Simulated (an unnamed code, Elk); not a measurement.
Files that Elk wrote for InHg, in atomic units. The calculation used DFT, PBE, all-electron APW+lo, Dirac cores, scalar-relativistic bands (Elk 11.2.3 with local patches).

```
CELL_PARAMETERS angstrom
1.82579 1.05412 4.44260
-1.82579 1.05412 4.44260
0.00000 -2.10824 4.44260
ATOMIC_POSITIONS crystal
In 0.50000 0.50000 0.50000
Hg 0.00000 0.00000 0.00000
```

Structure from Materials Project entry mp-20132 (possibly hypothetical), not relaxed further.

The runs use a Γ-centred 11×11×11 k mesh, Fermi–Dirac smearing of 0.0544 eV, R·Kmax = 8 on the mean sphere radius, lmax = 10, no spin polarisation; the unnamed code's LAPW agrees with Elk's plain run of this crystal in finding no gap (where the two part, Elk's levels and gaps are left out).

EFG.OUT

```
(electric field gradient tensor is in Cartesian coordinates)
Species :    1 (In), atom :    1
 EFG tensor :
 -0.2778640620      0.2089050751E-16 -0.6224690280E-16
  0.2089050751E-16 -0.2778640620     -0.3640386846E-13
 -0.6224690280E-16 -0.3640386846E-13  0.5557281239    
 trace :  -0.3108624469E-14
 eigenvalues :
 -0.2778640620     -0.2778640620      0.5557281239    
Species :    2 (Hg), atom :    1
 EFG tensor :
 -0.8600018448      0.1723381006E-16 -0.1487737503E-15
  0.1723381006E-16 -0.8600018448     -0.2868775083E-13
 -0.1487737503E-15 -0.2868775083E-13   1.720003690    
 trace :   0.7549516567E-14
 eigenvalues :
 -0.8600018448     -0.8600018448       1.720003690
```

EVALCORE.OUT

```
Species :    1 (In), atom :    1
 n =  1, l =  0, k =  1 :   -1018.971147    
 n =  2, l =  0, k =  1 :   -152.2270893    
 n =  2, l =  1, k =  1 :   -141.9334071    
 n =  2, l =  1, k =  2 :   -134.1833501    
 n =  3, l =  0, k =  1 :   -28.59817621    
 n =  3, l =  1, k =  1 :   -24.44486219    
 n =  3, l =  1, k =  2 :   -23.04486570    
 n =  3, l =  2, k =  2 :   -15.70166595    
 n =  3, l =  2, k =  3 :   -15.41482083    
 n =  4, l =  0, k =  1 :   -4.034413673    
Species :    2 (Hg), atom :    1
 n =  1, l =  0, k =  1 :   -3051.713526    
 n =  2, l =  0, k =  1 :   -540.1693504    
 n =  2, l =  1, k =  1 :   -518.1544267    
 n =  2, l =  1, k =  2 :   -446.5609968    
 n =  3, l =  0, k =  1 :   -127.9433791    
 n =  3, l =  1, k =  1 :   -118.0500542    
 n =  3, l =  1, k =  2 :   -102.1909498    
 n =  3, l =  2, k =  2 :   -85.85549584    
 n =  3, l =  2, k =  3 :   -82.45816378    
 n =  4, l =  0, k =  1 :   -27.89772761    
 n =  4, l =  1, k =  1 :   -23.65907046    
 n =  4, l =  1, k =  2 :   -19.82961439    
 n =  4, l =  2, k =  2 :   -12.91392913    
 n =  4, l =  2, k =  3 :   -12.20005738    
 n =  4, l =  3, k =  3 :   -3.300984562    
 n =  4, l =  3, k =  4 :   -3.146784286    
 n =  5, l =  0, k =  1 :   -4.024193041
```

LINENGY.OUT

```
Species : 1 (In), atom : 1
 APW functions :
  l = 0, energy derivative = 0 :   0.1500000000    
  l = 1, energy derivative = 0 :   0.1500000000    
  l = 2, energy derivative = 0 :   0.1500000000    
  l = 3, energy derivative = 0 :   0.1500000000    
  l = 4, energy derivative = 0 :   0.1500000000    
  l = 5, energy derivative = 0 :   0.1500000000    
  l = 6, energy derivative = 0 :   0.1500000000    
  l = 7, energy derivative = 0 :   0.1500000000    
  l = 8, energy derivative = 0 :   0.1500000000    
  l = 9, energy derivative = 0 :   0.1500000000    
  l = 10, energy derivative = 0 :   0.1500000000    
 local-orbital functions :
  l.o. = 1, l = 0, energy derivative = 0 :   0.1500000000    
  l.o. = 1, l = 0, energy derivative = 1 :   0.1500000000    
  l.o. = 2, l = 1, energy derivative = 0 :   0.1500000000    
  l.o. = 2, l = 1, energy derivative = 1 :   0.1500000000    
  l.o. = 3, l = 2, energy derivative = 0 :   0.1500000000    
  l.o. = 3, l = 2, energy derivative = 1 :   0.1500000000    
  l.o. = 4, l = 1, energy derivative = 0 :   0.1500000000    
  l.o. = 4, l = 1, energy derivative = 0 :   -2.508300753    
  l.o. = 5, l = 2, energy derivative = 0 :   0.1500000000    
  l.o. = 5, l = 2, energy derivative = 0 :  -0.3180682774    
Species : 2 (Hg), atom : 1
 APW functions :
  l = 0, energy derivative = 0 :   0.1500000000    
  l = 1, energy derivative = 0 :   0.1500000000    
  l = 2, energy derivative = 0 :   0.1500000000    
  l = 3, energy derivative = 0 :   0.1500000000    
  l = 4, energy derivative = 0 :   0.1500000000    
  l = 5, energy derivative = 0 :   0.1500000000    
  l = 6, energy derivative = 0 :   0.1500000000    
  l = 7, energy derivative = 0 :   0.1500000000    
  l = 8, energy derivative = 0 :   0.1500000000    
  l = 9, energy derivative = 0 :   0.1500000000    
  l = 10, energy derivative = 0 :   0.1500000000    
 local-orbital functions :
  l.o. = 1, l = 0, energy derivative = 0 :   0.1500000000    
  l.o. = 1, l = 0, energy derivative = 1 :   0.1500000000    
  l.o. = 2, l = 1, energy derivative = 0 :   0.1500000000    
  l.o. = 2, l = 1, energy derivative = 1 :   0.1500000000    
  l.o. = 3, l = 2, energy derivative = 0 :   0.1500000000    
  l.o. = 3, l = 2, energy derivative = 1 :   0.1500000000    
  l.o. = 4, l = 1, energy derivative = 0 :   0.1500000000    
  l.o. = 4, l = 1, energy derivative = 0 :   -2.125538035    
  l.o. = 5, l = 2, energy derivative = 0 :   0.1500000000    
  l.o. = 5, l = 2, energy derivative = 0 :  -0.3020327914E-01
```

Question: Convert the first atom's largest eigenvalue in EFG.OUT to Vzz in SI units.

Answer: Elk prints second derivatives of an electron's potential energy, so Vzz = −(0.5557) × 9.7174×10²¹ V/m² = -5.40×10²¹ V/m².

Question: The reference level, the Fermi level, lies at 0.21032 Ha. How far below it, in eV, is the 3p1/2 level of the first atom?

Answer: 670.90 eV.

Wall-clock times with 2 atoms in the input: unnamed code, 63 s, on one thread (processor not recorded). The unnamed code was a development build.
